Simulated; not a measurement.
# ZrS (Fm-3m): notebook

Runs on ZrS. Level: PBE. Tasks: single point.

All numbers are computed with an electronic-structure code; they aren't measurements. Logs are shortened: lines on timing, memory, paths and dates and some standing lists are left out, and cuts for length are marked.

### 1 The crystal as given

It takes space group Fm-3m (No. 225, cubic). The conventional cell has a = 5.250 Å, b = 5.250 Å, c = 5.250 Å, α = 90.00°, β = 90.00°, γ = 90.00°. Around Zr (site symmetry m-3m) lie 6 S at 2.62 Å. Around S (site symmetry m-3m) lie 6 Zr at 2.62 Å.

### 2 Single point, PBE

input.yaml reads:

```yaml
crystal:
  lattice:
    - [0.0, 2.625, 2.625]
    - [2.625, 0.0, 2.625]
    - [2.625, 2.625, 0.0]
  atoms:
    - { symbol: Zr, position: [0.0, 0.0, 0.0] }
    - { symbol: S, position: [0.5, 0.5, 0.5] }
hamiltonian:
  xc: pbe
  pseudopotentials: { kind: paw }
kpoints:
  mp_grid: { grid: [9, 9, 9] }
scf:
  occupations: { method: gaussian, width: 0.013 }
output:
  forces: true
  stress: true
  eigenvalues: true
```

Potentials or basis: built-in PAW.

Command:

```bash
dft run input.yaml --threads 2 --pin off --max-ram 5632MiB --backend cpu --events-out ev --progress --plain --runs-dir out
```

The log of the run:

```text
Warning: RAYON_NUM_THREADS=2 ignored (pool sized by the plan → 2); use --threads N
Engine: dft, aarch64-unknown-linux-gnu
Pseudopotentials: kind: paw
Pseudopotential: Zr, paw, valence charge 12, recommended cutoff 420 eV (normal), Zr.paw
Pseudopotential: S, paw, valence charge 6, recommended cutoff 420 eV (normal), S.paw
Functional definition: PBE
  parameter kappa = 0.804
  parameter beta = 0.06672455060314922
  exchange = pbe_x(kappa = kappa, mu = beta*pi^2/3)
  correlation = pbe_c(beta = beta)
Crystal: 2 atoms, lattice volume = 36.176 Å³
Basis set: ecut = 420 eV, 725 PW (Γ), exchange–correlation on 50×50×50 points (8 copies of the dense FFT grid, shifted against one another)
Bands: 13, of which v1, the nominal top of the filled ones, is band 9 counted from 1 (8 counted from 0)
Symmetry: 48 space group operations
Space group: Fm-3m (ITA 225), of the structure as read, at distance tolerance 3.3e-5 Å
k-points: 35 of 729
Non-local potential: Zr, projectors of the file, l = 0: 3, l = 1: 2, l = 2: 2, l = 3: 2
Non-local potential: S, projectors of the file, l = 0: 2, l = 1: 2, l = 2: 2
PAW form: soft (Blöchl's): semilocal exchange-correlation on the pseudo side does not see the compensation charge
PAW one-centre angular grid: Zr, 590 points (default); XC on 64 Gauss nodes
PAW one-centre angular grid: S, 110 points (default); XC on 64 Gauss nodes
Initial density: superposition of atomic densities (neutral atoms: chi_scale 0, normalization atom), corrected by the library's trained network
Initial wavefunctions: pseudopotential atomic-orbital guess
Functional: x = pbe(κ = 0.804, μ = 0.2195149727645171), c = pbe(β = 0.06672455060314922)
SCF iter   1: F=—  HF=-5088.679575 eV  |F-HF|=—  |Δ(HF+E_count)|=         —  Δρ=2.44e-3  dr2=1.26e-3  ethr=1.77e-3  ⟨swp⟩=6.1  Hψ=5723  notcnv=0
automatic band count: the SCF goes on with 17 bands, as 13 were too few: the levels above may hold too much charge
preconditioner: auto → none  [insulator: Δε(μ)=0.116 eV  Ē_g=11.458 eV  σ=0.013 eV  W_gap=0.67  n_scr=14 (ndim 8)  ℏωp=19.5 eV  f_vac=0.000  D(μ)=5.21/eV (n_scr^D=64)  ε∞_Penn≈3.9]
SCF iter   2: F=—  HF=-5088.677221 eV  |F-HF|=—  |Δ(HF+E_count)|=   2.35e-3  Δρ=1.19e-3  dr2=3.51e-4  ethr=6.99e-6  ⟨swp⟩=2.3  Hψ=1273  notcnv=0  defer=94
SCF iter   3: F=—  HF=-5088.677326 eV  |F-HF|=—  |Δ(HF+E_count)|=   1.05e-4  Δρ=4.36e-4  dr2=7.33e-5  ethr=1.95e-6  ⟨swp⟩=2.0  Hψ=955  notcnv=0  defer=94
SCF iter   4: F=—  HF=-5088.677331 eV  |F-HF|=—  |Δ(HF+E_count)|=   4.24e-6  Δρ=1.38e-4  dr2=6.16e-6  ethr=4.07e-7  ⟨swp⟩=3.0  Hψ=817  notcnv=0  defer=94
iter 5 did not close the SCF: its close was put off for the readings that it lacked (scf_convergence_deferred on its scf_iter line)
SCF iter   5: F=-5088.677329 eV  HF=-5088.677329 eV  |F-HF|=5.31e-8  |Δ(HF+E_count)|=   1.63e-6  Δρ=1.62e-5  dr2=9.54e-8  ethr=3.42e-8  ⟨swp⟩=2.5  Hψ=747  notcnv=0  defer=94
SCF iter   6: F=-5088.677329 eV  HF=-5088.677329 eV  |F-HF|=8.49e-10  |Δ(HF+E_count)|=   2.50e-8  Δρ=1.69e-6  dr2=1.30e-9  ethr=5.30e-10  ⟨swp⟩=5.2  Hψ=2559  notcnv=0
SCF 1 converged in 6 iterations: F = -5088.677329 eV  dr2 = 1.30e-9
SCF converged after 6 iterations
Free energy (F): -5088.677329 eV
Harris-Foulkes:  -5088.677329 eV  (|F-HF|=8.49e-10)
Internal energy: -5088.676889 eV  (E = F + TS)
E sigma→0 (E₀):  -5088.677109 eV
Entropy (-TS):   -0.000440 eV (-0.220 meV/atom)
Fermi energy:    14.582131 eV
--- Per-component energies (eV) ---
  E_band       = -72.678735
  E_kinetic    = 444.278416
  E_local      = -698.812531  (includes V_loc(G=0)·N_el)
  E_nonlocal   = 107.721517
  E_hartree    = 220.360891
  E_xc         = -260.856150
  E_vxc        = -281.338748  (∫ρ·V_xc dr)
  E_paw        = -3554.389592  (= ΣΔE_a)
  E_vpaw       = -85.248697  (= ΣTr[D̂ρ^β])
  E_aug_tail   = 0.000026  (compensation charges beyond the density's cutoff)
  E_ewald      = -1346.979466
  E_smearing   = -0.000440  (= −TS)
  E_closure    = 0.000000  (closes the sum)
  Σ components = -5088.677329   (vs F -5088.677329, Δ=0.00e0)
--- Forces (eV/Å), atoms counted from 1 ---
  atom   1  Zr    -0.00000000     0.00000000    -0.00000000
  atom   2  S      0.00000000    -0.00000000    -0.00000000
  max |Σ_I F_I| component: 3.94e-30 eV/Å
--- Stress (GPa, compression-positive) ---
       -1.701718      -0.000000       0.000000
        0.000000      -1.701718       0.000000
        0.000000      -0.000000      -1.701718
  P = ⅓ Tr σ = -1.7017 GPa (-17.017 kbar)
--- Band table (eV; the first three rows and the last of 35) ---
  k-point 0: bands = ["-35.4050", "-13.3710", "-13.3710", "-13.3710", "-1.2559", "11.0558", "11.0558", "11.0558", "13.2616", "13.2616", "13.2616", "13.9308", "13.9308", "16.4669", "21.8101", "26.6896", "26.6896"]
  k-point 1: bands = ["-35.4020", "-13.4127", "-13.3745", "-13.3745", "-1.1025", "10.2151", "10.5154", "10.5154", "13.5199", "13.5199", "13.5576", "14.6923", "14.6923", "17.1500", "22.2917", "25.8109", "26.1033"]
  k-point 2: bands = ["-35.3944", "-13.5163", "-13.3835", "-13.3835", "-0.6915", "8.7609", "9.6673", "9.6673", "13.9972", "14.1511", "14.1511", "16.2923", "16.2923", "18.4883", "22.6862", "24.4709", "24.4709"]
  k-point 34: bands = ["-35.3717", "-13.5833", "-13.5406", "-13.4794", "-0.1051", "8.2090", "8.7824", "8.8042", "14.1815", "15.1147", "16.3939", "16.9203", "17.2364", "21.4281", "22.1579", "22.7940", "23.9330"]
```

Wall time 0.95 s (2 threads of Arm Neoverse V1, shared host); peak memory 0.3 GiB.

Results:

```
Free energy            : -5088.6773 eV
Pressure               : -1.7 GPa
Band gap on the k mesh : none (metal or under the smearing width)
```

### 3 Single point, PBE

Changes to input.yaml since step 2:

```diff
@@ -14,3 +14,3 @@
 scf:
-  occupations: { method: gaussian, width: 0.013 }
+  occupations: { method: gaussian, width: 0.014 }
 output:
```

Potentials or basis: built-in PAW.

Command:

```bash
dft run input.yaml --threads 2 --pin off --max-ram 5632MiB --backend cpu --events-out ev --progress --plain --runs-dir out
```

It took 0.95 s on 2 threads of Arm Neoverse V1, shared host; peak memory 0.3 GiB.

It converged, with:

| Quantity | Value |
| --- | --- |
| Free energy | -5088.6774 eV |
| Pressure | -1.7 GPa |
| Band gap on the k mesh | none (metal or under the smearing width) |

Levels at points of the mesh, in eV from the Fermi level:
| k point | band 7 | band 8 | band 9 | band 10 | band 11 | band 12 |
| --- | --- | --- | --- | --- | --- | --- |
| (0.00, 0.00, 0.00) | -3.53 | -3.53 | -1.32 | -1.32 | -1.32 | -0.65 |

### 4 Single point, PBE

Changes to input.yaml since step 3:

```diff
@@ -14,3 +14,3 @@
 scf:
-  occupations: { method: gaussian, width: 0.014 }
+  occupations: { method: gaussian, width: 0.015 }
 output:
```

Potentials or basis: built-in PAW.

Command:

```bash
dft run input.yaml --threads 2 --pin off --max-ram 5632MiB --backend cpu --events-out ev --progress --plain --runs-dir out
```

The log of the run:

```text
Warning: RAYON_NUM_THREADS=2 ignored (pool sized by the plan → 2); use --threads N
Engine: dft, aarch64-unknown-linux-gnu
Pseudopotentials: kind: paw
Pseudopotential: Zr, paw, valence charge 12, recommended cutoff 420 eV (normal), Zr.paw
Pseudopotential: S, paw, valence charge 6, recommended cutoff 420 eV (normal), S.paw
Functional definition: PBE
  parameter kappa = 0.804
  parameter beta = 0.06672455060314922
  exchange = pbe_x(kappa = kappa, mu = beta*pi^2/3)
  correlation = pbe_c(beta = beta)
Crystal: 2 atoms, lattice volume = 36.176 Å³
Basis set: ecut = 420 eV, 725 PW (Γ), exchange–correlation on 50×50×50 points (8 copies of the dense FFT grid, shifted against one another)
Bands: 13, of which v1, the nominal top of the filled ones, is band 9 counted from 1 (8 counted from 0)
Symmetry: 48 space group operations
Space group: Fm-3m (ITA 225), of the structure as read, at distance tolerance 3.3e-5 Å
k-points: 35 of 729
Non-local potential: Zr, projectors of the file, l = 0: 3, l = 1: 2, l = 2: 2, l = 3: 2
Non-local potential: S, projectors of the file, l = 0: 2, l = 1: 2, l = 2: 2
PAW form: soft (Blöchl's): semilocal exchange-correlation on the pseudo side does not see the compensation charge
PAW one-centre angular grid: Zr, 590 points (default); XC on 64 Gauss nodes
PAW one-centre angular grid: S, 110 points (default); XC on 64 Gauss nodes
Initial density: superposition of atomic densities (neutral atoms: chi_scale 0, normalization atom), corrected by the library's trained network
Initial wavefunctions: pseudopotential atomic-orbital guess
Functional: x = pbe(κ = 0.804, μ = 0.2195149727645171), c = pbe(β = 0.06672455060314922)
SCF iter   1: F=—  HF=-5088.679642 eV  |F-HF|=—  |Δ(HF+E_count)|=         —  Δρ=2.44e-3  dr2=1.26e-3  ethr=1.77e-3  ⟨swp⟩=6.1  Hψ=5723  notcnv=0
automatic band count: the SCF goes on with 17 bands, as 13 were too few: the levels above may hold too much charge
preconditioner: auto → none  [insulator: Δε(μ)=0.116 eV  Ē_g=11.458 eV  σ=0.015 eV  W_gap=0.67  n_scr=14 (ndim 8)  ℏωp=19.5 eV  f_vac=0.000  D(μ)=4.51/eV (n_scr^D=58)  ε∞_Penn≈3.9]
SCF iter   2: F=—  HF=-5088.677289 eV  |F-HF|=—  |Δ(HF+E_count)|=   2.35e-3  Δρ=1.19e-3  dr2=3.51e-4  ethr=6.99e-6  ⟨swp⟩=2.3  Hψ=1255  notcnv=0  defer=78
SCF iter   3: F=—  HF=-5088.677394 eV  |F-HF|=—  |Δ(HF+E_count)|=   1.05e-4  Δρ=4.37e-4  dr2=7.34e-5  ethr=1.95e-6  ⟨swp⟩=2.0  Hψ=955  notcnv=0  defer=78
SCF iter   4: F=—  HF=-5088.677398 eV  |F-HF|=—  |Δ(HF+E_count)|=   4.21e-6  Δρ=1.38e-4  dr2=6.16e-6  ethr=4.08e-7  ⟨swp⟩=3.0  Hψ=817  notcnv=0  defer=78
iter 5 did not close the SCF: its close was put off for the readings that it lacked (scf_convergence_deferred on its scf_iter line)
SCF iter   5: F=-5088.677397 eV  HF=-5088.677397 eV  |F-HF|=5.29e-8  |Δ(HF+E_count)|=   1.63e-6  Δρ=1.61e-5  dr2=9.51e-8  ethr=3.42e-8  ⟨swp⟩=2.5  Hψ=751  notcnv=0  defer=78
SCF iter   6: F=-5088.677397 eV  HF=-5088.677397 eV  |F-HF|=8.90e-10  |Δ(HF+E_count)|=   2.51e-8  Δρ=1.74e-6  dr2=1.36e-9  ethr=5.28e-10  ⟨swp⟩=5.2  Hψ=2557  notcnv=0
SCF 1 converged in 6 iterations: F = -5088.677397 eV  dr2 = 1.36e-9
SCF converged after 6 iterations
Free energy (F): -5088.677397 eV
Harris-Foulkes:  -5088.677397 eV  (|F-HF|=8.90e-10)
Internal energy: -5088.676889 eV  (E = F + TS)
E sigma→0 (E₀):  -5088.677143 eV
Entropy (-TS):   -0.000508 eV (-0.254 meV/atom)
Fermi energy:    14.581521 eV
--- Per-component energies (eV) ---
  E_band       = -72.678756
  E_kinetic    = 444.278431
  E_local      = -698.812563  (includes V_loc(G=0)·N_el)
  E_nonlocal   = 107.721523
  E_hartree    = 220.360908
  E_xc         = -260.856153
  E_vxc        = -281.338752  (∫ρ·V_xc dr)
  E_paw        = -3554.389596  (= ΣΔE_a)
  E_vpaw       = -85.248700  (= ΣTr[D̂ρ^β])
  E_aug_tail   = 0.000026  (compensation charges beyond the density's cutoff)
  E_ewald      = -1346.979466
  E_smearing   = -0.000508  (= −TS)
  E_closure    = -0.000000  (closes the sum)
  Σ components = -5088.677397   (vs F -5088.677397, Δ=0.00e0)
--- Forces (eV/Å), atoms counted from 1 ---
  atom   1  Zr    -0.00000000    -0.00000000    -0.00000000
  atom   2  S      0.00000000     0.00000000    -0.00000000
  max |Σ_I F_I| component: 2.30e-30 eV/Å
--- Stress (GPa, compression-positive) ---
       -1.701717      -0.000000       0.000000
        0.000000      -1.701717      -0.000000
        0.000000       0.000000      -1.701717
  P = ⅓ Tr σ = -1.7017 GPa (-17.017 kbar)
--- Band table (eV; the first three rows and the last of 35) ---
  k-point 0: bands = ["-35.4050", "-13.3710", "-13.3710", "-13.3710", "-1.2559", "11.0558", "11.0558", "11.0558", "13.2616", "13.2616", "13.2616", "13.9308", "13.9308", "16.4669", "21.8101", "26.6896", "26.6896"]
  k-point 1: bands = ["-35.4020", "-13.4127", "-13.3745", "-13.3745", "-1.1025", "10.2151", "10.5154", "10.5154", "13.5199", "13.5199", "13.5576", "14.6923", "14.6923", "17.1500", "22.2917", "25.8109", "26.1033"]
  k-point 2: bands = ["-35.3944", "-13.5163", "-13.3835", "-13.3835", "-0.6915", "8.7609", "9.6673", "9.6673", "13.9972", "14.1511", "14.1511", "16.2923", "16.2923", "18.4883", "22.6862", "24.4709", "24.4709"]
  k-point 34: bands = ["-35.3717", "-13.5833", "-13.5406", "-13.4794", "-0.1051", "8.2090", "8.7824", "8.8042", "14.1815", "15.1147", "16.3939", "16.9203", "17.2364", "21.4281", "22.1579", "22.7940", "23.9330"]
```

Wall time 0.94 s (2 threads of Arm Neoverse V1, shared host); peak memory 0.3 GiB.

What came out:

| Item | Value |
| --- | --- |
| Free energy | -5088.6774 eV |
| Pressure | -1.7 GPa |
| Band gap on the k mesh | none (metal or under the smearing width) |

Levels at points of the mesh, in eV from the Fermi level:
```
           k point  band 5  band 6  band 7  band 8  band 9  band 10  band 11  band 12  band 13  band 14
(0.00, 0.00, 0.00)  -15.84   -3.53   -3.53   -3.53   -1.32    -1.32    -1.32    -0.65    -0.65     1.89
```

### 5 Overview

| smearing | gap on the mesh (eV) | pressure (GPa) |
| --- | --- | --- |
| gaussian 0.013 eV | none | -1.7 |
| gaussian 0.014 eV | none | -1.7 |
| gaussian 0.015 eV | none | -1.7 |

Alike in all rows: task single point; level PBE; potentials or basis built-in PAW; no spin polarisation; cell as given; k mesh 9 × 9 × 9; cutoff (eV) 420.

Every run on the cell as given and a fine mesh finds a metal.

Absolute energies hang on the potentials; compare differences alone.
